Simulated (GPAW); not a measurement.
Input of a GPAW 26.7.0 run:

Contents of run.py:

```python
from ase import Atoms
from ase.filters import FrechetCellFilter
from ase.io import write
from ase.optimize import BFGS
from ase.units import GPa
from gpaw import GPAW, PW, setup_paths

setup_paths.insert(0, '.')

atoms = Atoms(['W', 'Ta'],
              cell=[[1.61412879, -2.3070255, 0.0],
                    [1.61412879, 2.3070255, 0.0],
                    [0.0, 0.0, 4.52139841]],
              scaled_positions=[[0.5, 0.5, 0.5],
                                [0.0, 0.0, 0.0]],
              pbc=True)

calc = GPAW(mode=PW(600),
            xc='PBEsol',
            kpts={'size': (7, 7, 5), 'gamma': True},
            occupations={'name': 'fermi-dirac', 'width': 0.05},
            nbands=26,
            convergence={'density': 1e-05, 'forces': 0.0001},
            maxiter=150,
            txt='gpaw.txt')
atoms.calc = calc
opt = BFGS(FrechetCellFilter(atoms, scalar_pressure=10 * GPa), trajectory='relax.traj', logfile='-')
done = opt.run(fmax=0.02, steps=60)
calc.write('gs.gpw')
write('result.traj', atoms)
print('Converged:', done)
print('Cell:', atoms.cell.cellpar().round(4))
print('Volume:', round(atoms.get_volume(), 4))
print(atoms.get_scaled_positions().round(5))
```

Potentials or basis: PAW data sets generated in the run's folder for this functional, pw.

Launch:

```console
$ gpaw-setup -f PBEsol Ta W
$ OMP_NUM_THREADS=1 python run.py
```

Q: Predict the relaxed volume.

A: 15.95 Å³/atom.

Q: Predict the band gap on the k mesh.

A: None (metal or under the smearing width).

Q: Predict the space group after relaxing (to 0.05 Å).

A: Cmmm (No. 65).

Q: Predict the relaxed cell.

A: a = 2.752 Å, b = 2.752 Å, c = 4.481 Å, α = 90.00°, β = 90.00°, γ = 109.96°.

Final structure:
```cif
data_structure
_symmetry_space_group_name_H-M 'P 1'
_symmetry_Int_Tables_number 1
_cell_length_a 2.7521
_cell_length_b 2.7521
_cell_length_c 4.4814
_cell_angle_alpha 90.000
_cell_angle_beta 90.000
_cell_angle_gamma 109.955
_cell_volume 31.91
loop_
_atom_site_label
_atom_site_type_symbol
_atom_site_fract_x
_atom_site_fract_y
_atom_site_fract_z
_atom_site_occupancy
W1 W 0.50000 0.50000 0.50000 1
Ta1 Ta 0.00000 0.00000 0.00000 1
```

Caveat: the real-space grid changes only in steps as the cell moves. Spin-orbit coupling is left out, which matters for the levels of Ta, W.

Run time: the PBEsol cell relaxation behind this (2 atoms in its input) took 1.7 min (wall time) on one thread of Arm Neoverse V2. The host was shared with other jobs, which can slow a run.
